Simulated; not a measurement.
**BN: the effect of functional**

The system is BN.

```
N B
1.0
     2.57085    0.00000    0.00000
    -1.28543    2.22642    0.00000
     0.00000    0.00000    4.25485
N B
2 2
Direct
  0.33333 0.66667 0.12528
  0.66667 0.33333 0.62528
  0.33333 0.66667 0.49972
  0.66667 0.33333 0.99972
```

Measurements of this composition are mostly on another form, of space group No. 194.

The cell isn't the ideal one: volume scaled by 1.02.

Alike in all runs:

```yaml
Program: an electronic-structure code
Task: single point
Potentials_or_basis: all-electron LAPW, scalar-relativistic
Basis_error_allowed: 0.002 eV/atom
k_mesh: 12 × 12 × 6
Occupations: fermi-dirac, width 0.05 eV
Spin: no spin polarisation
```

| functional | cutoff | gap on the mesh (eV) | pressure (GPa) | largest force (eV/Å) |
| --- | --- | --- | --- | --- |
| LDA | 405 eV (chosen from the basis error) | ? | ? | ? |
| PBEsol | 403 eV (chosen from the basis error) | 5.01 | -12.8 | 0.03 |
| r2SCAN | 403 eV (chosen from the basis error) | 5.76 | -11.8 | 0.04 |

Question: What does the run with functional LDA give?

Answer: gap on the mesh 5.01 eV; pressure -20.3 GPa; largest force 0.04 eV/Å.

A k mesh can miss the band edges.

Runs at the PBE level aren't shown here.

Wall times with 4 atoms in the input: PBEsol single point, 13 s; LDA single point, 13 s; r2SCAN single point, 14 s. They ran on 2 threads of Arm Neoverse V1. This isn't a like-for-like benchmark. The hosts were shared, so the times are rough. The program was a development build.
